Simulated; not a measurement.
## Response of LuTe to small distortions

```yaml
crystal:
  lattice:
    - [0.00000, 2.98050, 2.98050]
    - [2.98050, 0.00000, 2.98050]
    - [2.98050, 2.98050, 0.00000]
  atoms:
    - { symbol: Lu, position: [0.00000, 0.00000, 0.00000] }
    - { symbol: Te, position: [0.50000, 0.50000, 0.50000] }
```

Atom numbers follow the list: Lu1, Te2.

The conventional cell has a = 5.961 Å, b = 5.961 Å, c = 5.961 Å, α = 90.00°, β = 90.00°, γ = 90.00°. Around Lu (atom 1) lie 6 Te at 2.98 Å. Around Te (atom 2) lie 6 Lu at 2.98 Å.

The cell is COD entry 1538178, as deposited and not checked against the literature; nothing was relaxed.

Spin–orbit coupling is left out, though it moves levels of the heavy atoms by tenths of an eV or more.

These are results of DFT, PBEsol, all-electron PAW with datasets made for the crystal, scalar-relativistic, not measurements.

Settings: a Γ-centred 12×12×12 k mesh, Fermi–Dirac smearing of 0.03 eV, cutoff 340 eV (chosen by the program for this cell), no spin polarisation.

The unchanged cell is at -0.39 GPa.

In a metal, stresses and small energies carry noise from the k mesh.

x, y and z are the Cartesian axes of the cell as listed; fractional coordinates follow a strain, and an engineering shear is twice the off-diagonal strain component.

**Question.** One change gave: energy change under 1 meV/atom; stress change (xx, yy, zz, yz, xz, xy) 0.05, 0.05, 0.05, 0.15, 0.15, 0.15 GPa, compression positive. Which change was it?
A. equal xy, yz and zx engineering shear strains of -2 %
B. equal xy, yz and zx engineering shear strains of +2 %
C. equal xy, yz and zx engineering shear strains of -1 %
D. equal xy, yz and zx engineering shear strains of +1 %

**Answer.** A. For equal xy, yz and zx engineering shear strains of -1 %: energy change under 1 meV/atom; stress change (xx, yy, zz, yz, xz, xy) 0.01, 0.01, 0.01, 0.09, 0.09, 0.09 GPa, compression positive. For equal xy, yz and zx engineering shear strains of +1 %: energy change under 1 meV/atom; stress change (xx, yy, zz, yz, xz, xy) 0.01, 0.01, 0.01, -0.08, -0.08, -0.08 GPa, compression positive. For equal xy, yz and zx engineering shear strains of +2 %: energy change under 1 meV/atom; stress change (xx, yy, zz, yz, xz, xy) 0.04, 0.04, 0.04, -0.13, -0.13, -0.13 GPa, compression positive.

Cost: 5 timed runs behind this (inputs of 2 atoms) took 34 to 74 s of wall time each (median 74 s), on one thread of Arm Neoverse V2. Launch command: `dft run input.yaml --threads 1 --pin off --max-ram 3072MiB --backend cpu --events-out ev --progress --plain --runs-dir out`. The hosts were shared with other jobs. The program was a development build.
